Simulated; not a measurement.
K2S: the effect of functional

Crystal: K2S.

```xyz
3
Lattice="0.0000 3.6821 3.6821 3.6821 0.0000 3.6821 3.6821 3.6821 0.0000" Properties=species:S:1:pos:R:3 pbc="T T T"
K     1.8410    1.8410    1.8410
K     5.5231    5.5231    5.5231
S     0.0000    0.0000    0.0000
```

The cell is a database's computed one.

The cell isn't the ideal one: volume scaled by 0.98.

Alike in all runs:

| Quantity | Value |
| --- | --- |
| Program | unnamed code |
| Task | single point |
| Potentials or basis | all-electron LAPW, scalar-relativistic |
| Cutoff | 121 eV (chosen from the basis error) |
| Basis error allowed | 0.002 eV/atom |
| k mesh | 6 × 6 × 6 |
| Occupations | fermi-dirac, width 0.05 eV |
| Spin | no spin polarisation |

```tsv
functional	gap on the mesh (eV)	pressure (GPa)
LDA	2.14	-1.4
PBEsol	2.32	-0.2
r2SCAN	?	?
```

Question: What does the run with functional r2SCAN give?

Answer: gap on the mesh 2.80 eV; pressure 0.4 GPa.

A k mesh can miss the band edges.

Wall times with 3 atoms in the input: PBEsol single point, 1.8 s; LDA single point, 1.8 s; r2SCAN single point, 2.7 s. They ran on 2 threads of Arm Neoverse V1. The times give a sense of scale, and aren't a controlled comparison. The hosts were shared, so the times are rough. The program was a development build.
